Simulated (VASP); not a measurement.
The system is SmCo5.

```
CELL_PARAMETERS angstrom
5.00200 0.00000 0.00000
-2.50100 4.33186 0.00000
0.00000 0.00000 3.96400
ATOMIC_POSITIONS crystal
Sm 0.00000 0.00000 0.00000
Co 0.00000 0.50000 0.50000
Co 0.50000 0.50000 0.50000
Co 0.50000 0.00000 0.50000
Co 0.66667 0.33333 0.00000
Co 0.33333 0.66667 0.00000
```

Base run:

* Program: VASP 6.6.1
* Functional: PBE
* Potentials or basis: VASP PAW PBE potentials, release 64 (Sm_3, Co), 4f in core
* Cutoff: 520 eV
* k mesh: 6 × 6 × 7
* Occupations: fermi-dirac, width 0.05 eV
* Spin: collinear spin, ferromagnetic start
* Starting moments: [5.0, 2.0, 2.0, 2.0, 2.0, 2.0] μB

Its results: pressure -2.5 GPa; net moment 7.14 μB per cell; site moments Sm -0.25; Co +1.54 μB.

Problem. The run is repeated on the same cell with these changes: potentials or basis from VASP PAW PBE potentials, release 64 (Sm_3, Co), 4f in core to VASP PAW PBE potentials, release 64 (Sm, Co); occupations from fermi-dirac, width 0.05 eV to gaussian, width 0.015 eV; valence electrons from 56 to 61. What comes out?

Solution. Pressure -1.4 GPa; net moment 12.84 μB per cell; site moments Sm +5.09; Co +1.55 μB.

Caveats: the magnetic or orbital state may not be the lowest.

Wall time of the runs with 6 atoms in the input: PBE band structure, 16 min; PBE single point, 23 min. They ran on one MPI rank of Intel Xeon Platinum 8488C (Sapphire Rapids). Launch command: `mpirun -np 1 vasp_std > vasp.out`. The times give a sense of scale, and aren't a controlled comparison. The hosts were shared with other jobs, which can slow a run.
